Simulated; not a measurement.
Computed with DFT PBE, scalar-relativistic, plane waves, PAW. Settings: cutoff 420 eV, Γ-centred meshes spaced at most about 0.3 Å⁻¹ (2π included), Gaussian smearing. No spin polarisation.

Temperature and zero-point effects are left out.

Compare these two cells of SiP₂, each relaxed at this level.

A.

```cif
data_structure
_symmetry_space_group_name_H-M 'Pbam'
_symmetry_Int_Tables_number 55
_cell_length_a 10.2900
_cell_length_b 16.0516
_cell_length_c 3.4538
_cell_angle_alpha 90.000
_cell_angle_beta 90.000
_cell_angle_gamma 90.000
_cell_volume 570.47
loop_
_atom_site_label
_atom_site_type_symbol
_atom_site_symmetry_multiplicity
_atom_site_Wyckoff_symbol
_atom_site_fract_x
_atom_site_fract_y
_atom_site_fract_z
_atom_site_occupancy
Si1 Si 4 g 0.59421 0.83225 0.00000 1
Si2 Si 4 h 0.81040 0.73241 0.50000 1
P1 P 4 g 0.67644 0.70097 0.00000 1
P2 P 4 g 0.76284 0.92480 0.00000 1
P3 P 4 h 0.87911 0.87119 0.50000 1
P4 P 4 h 0.96532 0.63094 0.50000 1
```

B.

```cif
data_structure
_symmetry_space_group_name_H-M 'P-42_1m'
_symmetry_Int_Tables_number 113
_cell_length_a 4.8740
_cell_length_b 4.8740
_cell_length_c 5.4862
_cell_angle_alpha 90.000
_cell_angle_beta 90.000
_cell_angle_gamma 90.000
_cell_volume 130.33
loop_
_atom_site_label
_atom_site_type_symbol
_atom_site_symmetry_multiplicity
_atom_site_Wyckoff_symbol
_atom_site_fract_x
_atom_site_fract_y
_atom_site_fract_z
_atom_site_occupancy
Si1 Si 2 a 0.00000 0.00000 0.00000 1
P1 P 4 e 0.33795 0.16205 0.75124 1
```

Problem. Which form is favoured at zero pressure, and by what margin per atom?

Solution. A is lower, by 30 meV/atom. A has space group Pbam (No. 55), 23.8 Å³/atom and a gap of 1.45 eV on its mesh; B has space group P-42_1m (No. 113), 21.7 Å³/atom and a gap of 1.43 eV. A holds P–P chains (shortest 2.27 Å); B holds P–P pairs (shortest 2.23 Å). In A, Si on its first site is surrounded by 4 P at 2.26–2.28 Å; around Si on its second site lie 4 P at 2.27–2.34 Å; P on its first site has 3 Si at 2.27 Å; 3 more sites not described. In B, around Si lie 4 P at 2.28 Å; P has 1 P at 2.23 Å and 2 Si at 2.28 Å. Origin: A, reached from a Materials Project cell; B, invented.

Weakly bound directions are ill-defined at this level, which has no dispersion term (Pbam, P-42_1m), and this can change margins and order among such cells. Kohn–Sham gaps at this level usually fall short of measured ones. Cells relaxed within their symmetry can be saddle points.
